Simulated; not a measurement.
**Al2Ru: how the k-point mesh moves the results**

Theory: DFT PBE, scalar-relativistic, plane waves, PAW.

```yaml
crystal:
  lattice:
    - [-1.56042, 1.56042, 4.22181]
    - [1.56042, -1.56042, 4.22181]
    - [1.56042, 1.56042, -4.22181]
  atoms:
    - { symbol: Al, position: [0.65920, 0.65920, 0.00000] }
    - { symbol: Al, position: [0.34080, 0.34080, 0.00000] }
    - { symbol: Ru, position: [0.00000, 0.00000, 0.00000] }
```

```
plane-wave cutoff : 420 eV
occupation rule   : Gaussian smearing, 0.1 eV
spin treatment    : unpolarised
```

The atoms stay fixed while the k-point mesh is varied. ΔE is the energy extrapolated to zero smearing, less that of the reference run (26×26×26). The cell isn't necessarily relaxed at this level. The meshes are Γ-centred. Pressure is positive in compression.

Times are rough; the reference took 32 s on 1 thread of Intel(R) Xeon(R) Processor @ 2.70GHz (shared host), peak memory 0.92 GiB.

Q: One run gave ΔE = 2.74 meV/atom and P = 3.98 GPa. Which k-point mesh did it use, of 1×1×1, 4×4×4, 6×6×6, 8×8×8, 10×10×10, 12×12×12, 14×14×14, 16×16×16, 18×18×18, 20×20×20, 24×24×24?

A: 6×6×6. All runs:

| mesh | ΔE (meV/atom) | P (GPa) | largest change of a force component (eV/Å) | irreducible points | wall time (s) |
| --- | --- | --- | --- | --- | --- |
| 1×1×1 | 510 | 12.00 | 3.025 | 1 | 0.57 |
| 4×4×4 | 23.1 | 4.14 | 0.030 | 13 | 0.77 |
| 6×6×6 | 2.74 | 3.98 | 0.022 | 30 | 1.3 |
| 8×8×8 | 0.06 | 3.99 | 0.015 | 59 | 2.6 |
| 10×10×10 | 0.08 | 3.99 | 0.001 | 102 | 3.1 |
| 12×12×12 | -0.03 | 3.99 | 0.003 | 163 | 4 |
| 14×14×14 | 0.00 | 3.99 | 0.002 | 244 | 6.2 |
| 16×16×16 | 0.03 | 3.99 | 0.000 | 349 | 8.8 |
| 18×18×18 | 0.04 | 3.99 | 0.000 | 480 | 20 |
| 20×20×20 | 0.00 | 3.99 | 0.000 | 641 | 16 |
| 24×24×24 | 0.00 | 3.99 | 0.000 | 1063 | 26 |
| 26×26×26 | 0.00 | 3.99 | 0.000 | 1330 | 32 |